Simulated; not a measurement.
A run of the program is set up as follows.

input.yaml

```yaml
crystal:
  lattice:
    - [0.0, 2.179, 2.179]
    - [2.179, 0.0, 2.179]
    - [2.179, 2.179, 0.0]
  atoms:
    - { symbol: Si, position: [0.0, 0.0, 0.0] }
    - { symbol: C, position: [0.75, 0.75, 0.75] }
hamiltonian:
  xc: r2scan
  pseudopotentials: { kind: paw }
kpoints:
  mp_grid: { grid: [10, 10, 10] }
scf:
  occupations: { method: fermi_dirac, width: 0.05 }
output:
  forces: true
  stress: true
  eigenvalues: true
relax:
  f_tol: 0.01
  max_steps: 40
  cell: { stress_tol: 0.05 }
```

Potentials or basis: built-in PAW.

The run is started by

```bash
$ dft run input.yaml --threads 2 --pin off --max-ram 5632MiB --backend cpu --events-out ev --progress --plain --runs-dir out
```

Task: Estimate the relaxed volume.

Result: 10.33 Å³/atom.

Task: Predict the relaxed cell.

Result: a = 3.080 Å, b = 3.080 Å, c = 3.080 Å, α = 60.00°, β = 60.00°, γ = 60.00°.

Final structure:
```
Si C
1.0
     0.00000    2.17818    2.17818
     2.17818    0.00000    2.17818
     2.17818    2.17818    0.00000
Si C
1 1
Cartesian
  0.0000 0.0000 0.0000
  3.2673 3.2673 3.2673
```

Caveat: the PAW data sets come from PBE, with cores solved anew for the run's functional, which leaves a small shift of forces and pressure.

Run time: the r2SCAN cell relaxation behind this (2 atoms in its input) took 5.5 s of wall time on 2 threads of Arm Neoverse V1, with a peak memory of 0.34 GiB. The host was shared, and the program was a development build.
